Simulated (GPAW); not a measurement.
Ru:

```
Ru
1.0
     2.70580    0.00000    0.00000
    -1.35290    2.34329    0.00000
     0.00000    0.00000    4.28190
Ru
2
Direct
  0.66667 0.33333 0.75000
  0.33333 0.66667 0.25000
```

| Property | Result |
| --- | --- |
| Program | GPAW 26.7.0 |
| Task | relaxation of cell and atoms |
| Functional | BLYP |
| Potentials or basis | PAW data sets generated in the run's folder for this functional |
| Cutoff | 600 eV |
| Basis | pw |
| k mesh | 11 × 11 × 6 |
| Occupations | fermi-dirac, width 0.05 eV |
| Spin | no spin polarisation |

At the start: pressure 16.8 GPa; volume 13.57 Å³/atom.

Question: How do energy, volume and symmetry change on relaxing?

Answer: Over 6 steps the energy falls by 39.8 meV/atom and the volume is 14.35 Å³/atom (+5.7 %); space group P6_3/mmc (No. 194, to 0.05 Å).

The path:
```tsv
step	energy change (eV)	largest force (eV/Å)	pressure (GPa)	volume (Å³)
1	0.0000	0.0000	16.81	27.15
2	-0.0633	0.0000	6.96	27.99
3	-0.0793	0.0000	0.49	28.64
4	-0.0796	0.0000	0.00	28.69
5	-0.0796	0.0000	-0.10	28.70
6	-0.0797	0.0000	-0.08	28.70
```

Final structure:
```yaml
crystal:
  lattice:
    - [2.75935, 0.00000, 0.00000]
    - [-1.37968, 2.38967, 0.00000]
    - [0.00000, 0.00000, 4.35253]
  atoms:
    - { symbol: Ru, position: [0.66667, 0.33333, 0.75000] }
    - { symbol: Ru, position: [0.33333, 0.66667, 0.25000] }
```

Caveat: the real-space grid changes only in steps as the cell moves.

The BLYP cell relaxation behind this (2 atoms in its input) took 2.3 min (wall time) on one thread of Arm Neoverse V2. The host was shared with other jobs.
